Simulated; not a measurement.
Strain and the gap of AgI (P6_3mc)

AgI (started from an entry of an open crystallographic database), relaxed with r2SCAN. Space group P6_3mc (No. 186), hexagonal; conventional cell a = 4.651 Å, c = 7.600 Å, 35.59 Å³ an atom. Ag is surrounded by 4 I at 2.85 Å; I is surrounded by 4 Ag at 2.85 Å.

The axes x, y and z are those of this cell:
```xyz
4
Lattice="4.6507 0.0000 0.0000 -2.3254 4.0277 0.0000 0.0000 0.0000 7.5997" Properties=species:S:1:pos:R:3 pbc="T T T"
Ag    2.3254    1.3426    4.7690
Ag    0.0000    2.6851    0.9691
I     2.3254    1.3426    0.0188
I     0.0000    2.6851    3.8187
```

Unstrained: PBE gives a direct gap of 1.367 eV at Γ. With r2SCAN the gap is 1.861 eV and direct, at Γ. The HSE06 gap is direct at Γ: 2.531 eV. Meshes: PBE 6×6×4, r2SCAN 6×6×4, HSE06 6×6×2. Strains are changes of length per length. After each strain the atoms were relaxed again with r2SCAN within the symmetry that the strain leaves, so tilts or polar shifts that break it weren't tested; points keep the names that they have in the unstrained zone. The values are computed, spin-unpolarised, and not measurements.

Changes of the least gap in eV (an overlap counts as a negative gap):
```
                           strain  volume change (%)  space group     PBE  r2SCAN   HSE06  energy rise, r2SCAN (meV/atom)
isotropic +4.88 % on every length              +15.4       P6_3mc  +0.011  +0.010  +0.022                            56.6
          uniaxial -3.4 % along y               -3.4       Cmc2_1  -0.031  -0.031       –                             4.6
```

Isotropic +4.88 % on every length. HSE06: the gap goes from 2.531 to 2.553 eV (+0.022 eV). Stress change with r2SCAN, compression positive: xx -2.83, yy -2.83, zz -2.87 GPa. For HSE06, dE_g/d ln V = 0.2 eV over this step.

Uniaxial -3.4 % along y, other directions held. r2SCAN: the gap goes from 1.861 to 1.830 eV (-0.031 eV); with r2SCAN the top three valence levels at Γ, grouped 2+1 from the top over 62 meV, become 1+1+1 over 88 meV. Stress change with r2SCAN, compression positive: xx +1.02, yy +1.23, zz +0.90 GPa.

No spin-orbit coupling is included; it can move band edges with weight on the heavy atoms by tenths of an eV.

The meshes of the hybrids are coarse, so their gaps aren't converged to the digits shown.

The splittings at Γ are without spin-orbit coupling, which regroups them where it is of like size or larger.

Timing: 11 timed runs behind this (inputs of 4 atoms) took 6.8 s to 3.1 min of wall time each (median 16 s), on 2 to 4 threads of Arm Neoverse N1 or Intel Xeon 6975P-C (Granite Rapids). For example: PBE band structure, 9.3 s on 2 threads; PBE single point (2 runs), 6.8 to 12 s each on 4 threads; r2SCAN single point (3 runs), 7.4 to 22 s each on 2 to 4 threads; PBE relaxation, 16 s on 2 threads; r2SCAN relaxation, 19 s on 2 threads; HSE06 single point (2 runs), 2 to 3.1 min each on 2 to 4 threads. Launch command of the longest: `dft run input.yaml --threads 4 --pin off --max-ram 3686MiB --backend cpu --events-out ev --progress --plain --runs-dir out`. The times give a sense of scale, and aren't a controlled comparison. The hosts were shared with other jobs. The program was a development build.
